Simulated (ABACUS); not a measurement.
# CdTe (F-43m) in ABACUS: settings compared

The runs below take CdTe through relaxation of cell and atoms, single point, with rPW86PBE, LDA-PW92.

All numbers are computed with ABACUS 3.10.1; they aren't measurements. Logs are shortened: lines on timing, memory, paths and dates and some standing lists are left out, and cuts for length are marked.

**Measured values to compare with.**

From a printed reference work, data compilation, for a bulk crystal of CdTe at 0 K: band gap 1.607 eV.

The results are compared with them further down.

**1. Starting point**

It takes space group F-43m (No. 216, cubic). The conventional cell has a = 6.410 Å, b = 6.410 Å, c = 6.410 Å, α = 90.00°, β = 90.00°, γ = 90.00°. Around Te (site symmetry -43m) lie 4 Cd at 2.78 Å. Around Cd (site symmetry -43m) lie 4 Te at 2.78 Å.

**2. Relaxation of cell and atoms, rPW86PBE**

Contents of run_abacus.py:

```python
"""Relaxation by an ASE optimiser with ABACUS as a small file-based calculator."""
import re
import subprocess
import spglib
from ase import Atoms
import numpy as np
from ase.calculators.calculator import Calculator, all_changes
from ase.filters import FrechetCellFilter
from ase.io import read
from ase.optimize import BFGS
from ase.stress import full_3x3_to_voigt_6_stress
from ase.units import Bohr, GPa

atoms = read("CdTe.cif")
cell, frac, numbers = spglib.standardize_cell((atoms.cell[:], atoms.get_scaled_positions(), atoms.numbers), to_primitive=True, symprec=1e-4)
atoms = Atoms(numbers=numbers, cell=cell, scaled_positions=frac, pbc=True)  # the primitive cell
atoms = atoms[(-atoms.numbers).argsort(kind="stable")]  # ABACUS lists atoms element by element
pseudo = {'Te': 'te_pbe_v1.uspp.F.UPF', 'Cd': 'cd_pbe_v1.uspp.F.UPF'}
orbital = {}
magmoms = None
kmesh = [6, 6, 6]
params = {
    'suffix': 'CdTe',
    'calculation': 'scf',
    'basis_type': 'pw',
    'pseudo_dir': './',
    'symmetry': 1,
    'dft_functional': 'GGA_X_RPW86+GGA_C_PBE',
    'ecutwfc': 40,
    'pseudo_rcut': 10,
    'nspin': 1,
    'nbands': 13,
    'ks_solver': 'dav',
    'smearing_method': 'fd',
    'smearing_sigma': 0.00367493,
    'scf_thr': 1e-08,
    'scf_nmax': 100,
    'mixing_type': 'broyden',
    'mixing_beta': 0.7,
    'cal_force': 1,
    'cal_stress': 1,
    'ecutrho': 320,
    'kpar': 4,
}

def write_input(atoms):
    symbols = atoms.get_chemical_symbols()
    elements = list(dict.fromkeys(symbols))
    lines = ["ATOMIC_SPECIES"] + [f"{e} {atoms.get_masses()[symbols.index(e)]:.4f} {pseudo[e]}" for e in elements]
    if orbital:
        lines += ["", "NUMERICAL_ORBITAL"] + [orbital[e] for e in elements]
    lines += ["", "LATTICE_CONSTANT", f"{1 / Bohr:.10f}", "", "LATTICE_VECTORS"]
    lines += [" ".join(f"{x:.10f}" for x in v) for v in atoms.cell]
    lines += ["", "ATOMIC_POSITIONS", "Direct"]
    for e in elements:
        lines += ["", e, "0.0", str(symbols.count(e))]
        for i, p in enumerate(atoms.get_scaled_positions(wrap=False)):
            if symbols[i] == e:
                mag = "" if magmoms is None else " mag " + " ".join(str(x) for x in (magmoms[i] if isinstance(magmoms[i], list) else [magmoms[i]]))
                lines.append(" ".join(f"{x:.10f}" for x in p) + " 1 1 1" + mag)
    open("STRU", "w").write("\n".join(lines) + "\n")
    open("KPT", "w").write("K_POINTS\n0\nGamma\n%d %d %d 0 0 0\n" % tuple(kmesh))
    open("INPUT", "w").write("INPUT_PARAMETERS\n" + "".join(f"{k:<20s}{v}\n" for k, v in params.items()))

class Abacus(Calculator):
    implemented_properties = ["energy", "free_energy", "forces", "stress"]

    def calculate(self, atoms=None, properties=("energy",), system_changes=all_changes):
        super().calculate(atoms, properties, system_changes)
        write_input(self.atoms)
        subprocess.run(['mpirun', '-np', '4', 'abacus'], check=True)
        log = open("OUT.CdTe/running_scf.log").read()
        if "charge density convergence is achieved" not in log:
            raise RuntimeError("SCF not converged")
        rows = lambda title, n: np.array([l.split()[-3:] for l in log.split(title)[-1].split("\n")[2:2 + n]], float)
        energy = float(re.findall(r"FINAL_ETOT_IS (\S+)", log)[-1])
        stress = -rows("TOTAL-STRESS", 3) / 10 * GPa  # ABACUS prints kbar, compression positive
        self.results = dict(energy=energy, free_energy=energy, forces=rows("TOTAL-FORCE", len(self.atoms)), stress=full_3x3_to_voigt_6_stress(stress))

atoms.calc = Abacus()
opt = BFGS(FrechetCellFilter(atoms), logfile="opt.log", trajectory="relax.traj")
print("optimiser converged:", opt.run(fmax=0.03, steps=60))
```

Contents of CdTe.cif:

```cif
data_CdTe
_cell_length_a 6.41000000
_cell_length_b 6.41000000
_cell_length_c 6.41000000
_cell_angle_alpha 90.00000000
_cell_angle_beta 90.00000000
_cell_angle_gamma 90.00000000
_space_group_name_H-M_alt 'F-43m'
_space_group_name_Hall 'F -4 2 3'
_space_group_IT_number 216
loop_
_space_group_symop_operation_xyz
'x,y,z'
'y,-x,-z'
'-x,-y,z'
'-y,x,-z'
'x,-y,-z'
'y,x,z'
'-x,y,-z'
'-y,-x,z'
'z,x,y'
'-z,y,-x'
'z,-x,-y'
'-z,-y,x'
'-z,x,-y'
'z,y,x'
'-z,-x,y'
'z,-y,-x'
'y,z,x'
'-x,-z,y'
'-y,z,-x'
'x,-z,-y'
'-y,-z,x'
'x,z,y'
'y,-z,-x'
'-x,z,-y'
'x,y+1/2,z+1/2'
'y,-x+1/2,-z+1/2'
'-x,-y+1/2,z+1/2'
'-y,x+1/2,-z+1/2'
'x,-y+1/2,-z+1/2'
'y,x+1/2,z+1/2'
'-x,y+1/2,-z+1/2'
'-y,-x+1/2,z+1/2'
'z,x+1/2,y+1/2'
'-z,y+1/2,-x+1/2'
'z,-x+1/2,-y+1/2'
'-z,-y+1/2,x+1/2'
'-z,x+1/2,-y+1/2'
'z,y+1/2,x+1/2'
'-z,-x+1/2,y+1/2'
'z,-y+1/2,-x+1/2'
'y,z+1/2,x+1/2'
'-x,-z+1/2,y+1/2'
'-y,z+1/2,-x+1/2'
'x,-z+1/2,-y+1/2'
'-y,-z+1/2,x+1/2'
'x,z+1/2,y+1/2'
'y,-z+1/2,-x+1/2'
'-x,z+1/2,-y+1/2'
'x+1/2,y,z+1/2'
'y+1/2,-x,-z+1/2'
'-x+1/2,-y,z+1/2'
'-y+1/2,x,-z+1/2'
'x+1/2,-y,-z+1/2'
'y+1/2,x,z+1/2'
'-x+1/2,y,-z+1/2'
'-y+1/2,-x,z+1/2'
'z+1/2,x,y+1/2'
'-z+1/2,y,-x+1/2'
'z+1/2,-x,-y+1/2'
'-z+1/2,-y,x+1/2'
'-z+1/2,x,-y+1/2'
'z+1/2,y,x+1/2'
'-z+1/2,-x,y+1/2'
'z+1/2,-y,-x+1/2'
'y+1/2,z,x+1/2'
'-x+1/2,-z,y+1/2'
'-y+1/2,z,-x+1/2'
'x+1/2,-z,-y+1/2'
'-y+1/2,-z,x+1/2'
'x+1/2,z,y+1/2'
'y+1/2,-z,-x+1/2'
'-x+1/2,z,-y+1/2'
'x+1/2,y+1/2,z'
'y+1/2,-x+1/2,-z'
'-x+1/2,-y+1/2,z'
'-y+1/2,x+1/2,-z'
'x+1/2,-y+1/2,-z'
'y+1/2,x+1/2,z'
'-x+1/2,y+1/2,-z'
'-y+1/2,-x+1/2,z'
'z+1/2,x+1/2,y'
'-z+1/2,y+1/2,-x'
'z+1/2,-x+1/2,-y'
'-z+1/2,-y+1/2,x'
'-z+1/2,x+1/2,-y'
'z+1/2,y+1/2,x'
'-z+1/2,-x+1/2,y'
'z+1/2,-y+1/2,-x'
'y+1/2,z+1/2,x'
'-x+1/2,-z+1/2,y'
'-y+1/2,z+1/2,-x'
'x+1/2,-z+1/2,-y'
'-y+1/2,-z+1/2,x'
'x+1/2,z+1/2,y'
'y+1/2,-z+1/2,-x'
'-x+1/2,z+1/2,-y'
loop_
_atom_site_label
_atom_site_type_symbol
_atom_site_symmetry_multiplicity
_atom_site_Wyckoff_symbol
_atom_site_fract_x
_atom_site_fract_y
_atom_site_fract_z
_atom_site_occupancy
Te1 Te 4 c 0.2500000000 0.2500000000 0.2500000000 1
Cd1 Cd 4 a 0.0000000000 0.0000000000 0.0000000000 1
```

Potentials or basis: GBRV ultrasoft 1.5 PBE, plane waves.

On the command line:

```
> OMP_NUM_THREADS=1 python run_abacus.py > log
```

running log:

```text
ABACUS v3.10.1

               Atomic-orbital Based Ab-initio Computation at UStc

 ------------------------------------------------------------------------------------

 READING GENERAL INFORMATION
                           global_out_dir = OUT.CdTe/
                           global_in_card = INPUT
                               pseudo_dir = ./
                              orbital_dir =
                                    DSIZE = 4
                                    GSIZE = 1

 READING UNITCELL INFORMATION
                                    ntype = 2
                  lattice constant (Bohr) = 1.88973
              lattice constant (Angstrom) = 1

 READING ATOM TYPE 1
                               atom label = Te
                      L=0, number of zeta = 1
                      L=1, number of zeta = 1
                      L=2, number of zeta = 1
             number of atom for this type = 1

 READING ATOM TYPE 2
                               atom label = Cd
                      L=0, number of zeta = 1
                      L=1, number of zeta = 1
                      L=2, number of zeta = 1
             number of atom for this type = 1

                        TOTAL ATOM NUMBER = 2
DIRECT COORDINATES
    atom                   x                   y                   z     mag                  vx                  vy                  vz
taud_Te1            0.2500000000        0.2500000000        0.2500000000  0.0000        0.0000000000        0.0000000000        0.0000000000
taud_Cd1            0.0000000000        0.0000000000        0.0000000000  0.0000        0.0000000000        0.0000000000        0.0000000000

                          Volume (Bohr^3) = 511.975
                             Volume (A^3) = 75.8668

 Lattice vectors: (Cartesian coordinate: in unit of a_0)
                   -0            +3.36001            +3.36001
             +3.36001                  +0            +3.36001
             +3.36001            +3.36001                  -0
 Reciprocal vectors: (Cartesian coordinate: in unit of 2 pi/a_0)
            -0.148809           +0.148809           +0.148809
            +0.148809           -0.148809           +0.148809
            +0.148809           +0.148809           -0.148809
 The esolver type has been set to : ksdft_pw

                PAO radial cut off (Bohr) = 10

 Read in pseudopotential file is te_pbe_v1.uspp.F.UPF
                     pseudopotential type = US
          exchange-correlation functional = PBE
                 nonlocal core correction = 1
                        valence electrons = 6
                                     lmax = 2
                           number of zeta = 2
                     number of projectors = 5
                           L of projector = 0
                           L of projector = 0
                           L of projector = 1
                           L of projector = 1
[... 201 lines left out ...]
                                     npwx = 2186

 Make real space PAO into reciprocal space.
       max mesh points in Pseudopotential = 771
     dq(describe PAO in reciprocal space) = 0.01
                                    max q = 763

 number of pseudo atomic orbitals for Te is 2
WARNING: norm of atomic wavefunction # 2 of atomic type Te is 0.999973, renormalized

 number of pseudo atomic orbitals for Cd is 3
WARNING: norm of atomic wavefunction # 2 of atomic type Cd is 0.99999, renormalized
WARNING: norm of atomic wavefunction # 3 of atomic type Cd is 0.999009, renormalized

 -------------------------------------------
 SELF-CONSISTENT
 -------------------------------------------
                                 init_chg = atomic

 PW ALGORITHM --------------- ION=   1  ELEC=   1--------------------------------

 Notice: Threshold on eigenvalues was too large.
 hsover_error=0.18 > DRHO=0.0696649
 Origin diag ethr = 0.01
 New diag ethr = 0.000387027

 Density error is 0.0663430194773
                          Error Threshold = 0.000387027453386
----------------------------------------------------------
     Energy           Rydberg                 eV
----------------------------------------------------------
 E_KohnSham     -141.7261275704      -1928.2828904322
 E_Harris       -143.8775602194      -1957.5546333219
 E_Fermi        0.3170166171         4.3132323529
----------------------------------------------------------
[... 51 lines left out ...]
 Density error is 4.2621434371e-09
                          Error Threshold = 2.59955191744e-09
----------------------------------------------------------
     Energy           Rydberg                 eV
----------------------------------------------------------
 E_KohnSham     -141.7489952371      -1928.5940209997
 E_KS(sigma->0) -141.7489825031      -1928.5938477439
 E_Harris       -141.7489090494      -1928.5928483562
 E_band         -2.7703729721        -37.6928580056
 E_one_elec     -50.7739898641       -690.8155723465
 E_Hartree      37.3492379284        508.1624517835
 E_xc           -54.2432789865       -738.0176724202
 E_Ewald        -74.0809388467       -1007.9228815048
 E_entropy(-TS) -0.0000254681        -0.0003465116
 E_descf        0.0000000000         0.0000000000
 E_exx          0.0000000000         0.0000000000
 E_Fermi        0.3101025674         4.2191618806
----------------------------------------------------------

 charge density convergence is achieved
 final etot is -1928.594021 eV
 EFERMI = 4.2191618806 eV

 STATE ENERGY(eV) AND OCCUPATIONS    NSPIN == 1
 1/4 kpoint (Cartesian) = 0.0000 0.0000 0.0000 (2133 pws)
       1       -6.62864     0.00925926
       2       -3.96091     0.00925926
       3       -3.96091     0.00925926
       4       -3.96091     0.00925926
       5       -3.77588     0.00925926
       6       -3.77588     0.00925926
       7        4.03677     0.00902422
       8        4.03677     0.00902422
       9        4.03677     0.00902422
      10        4.33640    0.000809980
      11        8.58509    1.10820e-40
      12        8.58509    1.10820e-40
      13        8.58509    1.10820e-40
[... 32 lines left out ...]
       1       -6.31800      0.0370370
       2       -3.91574      0.0370370
       3       -3.91574      0.0370370
       4       -3.76730      0.0370370
       5       -3.76730      0.0370370
       6       -3.50713      0.0370370
       7       0.130463      0.0370370
       8        3.39908      0.0370370
       9        3.39908      0.0370370
      10        5.60640    3.30562e-14
      11        9.14697    5.83701e-45
      12        9.14697    5.83701e-45
      13        10.8241    1.57933e-59

------------------------------------------------------------------------------------------
 TOTAL-FORCE (eV/Angstrom)
------------------------------------------------------------------------------------------
                       Te1         0.0000000000         0.0000000000         0.0000000000
                       Cd1         0.0000000000         0.0000000000         0.0000000000
------------------------------------------------------------------------------------------

----------------------------------------------------------------
 TOTAL-STRESS (KBAR)
----------------------------------------------------------------
         0.9562573885         0.0000000000         0.0000000000
         0.0000000000         0.9562573885         0.0000000000
        -0.0000000000         0.0000000000         0.9562573885
----------------------------------------------------------------
 TOTAL-PRESSURE: 0.956257 KBAR

 --------------------------------------------
 !FINAL_ETOT_IS -1928.5940209997190777 eV
 --------------------------------------------
```

Wall time 41 s (4 MPI ranks of AMD EPYC 9R45 (Zen 5), shared host); peak memory 1 GiB.

Results:

* Free energy: -1928.5940 eV
* Relaxed volume: 37.93 Å³/atom
* Relaxed cell: a = 4.752 Å, b = 4.752 Å, c = 4.752 Å, α = 60.00°, β = 60.00°, γ = 60.00°
* Space group after relaxing (to 0.05 Å): F-43m (No. 216)
* Energy gained by relaxing: 96.4 meV/atom
* Ionic steps: 4
* Pressure after relaxing: 0.1 GPa
* Band gap on the k mesh: 0.30 eV, direct

The path:
```
step  energy change (eV)  largest force (eV/Å)  pressure (GPa)  volume (Å³)
   1              0.0000                0.0000            6.69        65.84
   2             -0.0726                0.0000            4.96        67.81
   3             -0.1887                0.0000            0.69        74.58
   4             -0.1928                0.0000            0.10        75.87
```

Final structure:
```
Te Cd
1.0
     0.00000    3.36001    3.36001
     3.36001    0.00000    3.36001
     3.36001    3.36001    0.00000
Te Cd
1 1
Direct
  0.25000 0.25000 0.25000
  0.00000 0.00000 0.00000
```

Caveat: the volume moved by over 15 %; the potentials were made for another functional, which shifts forces and pressure; spin-orbit coupling is left out, which moves the levels of the heavy elements; the volume moved by +15 % from the deposited cell, more than functionals usually miss.

[end of part 1 of 2]
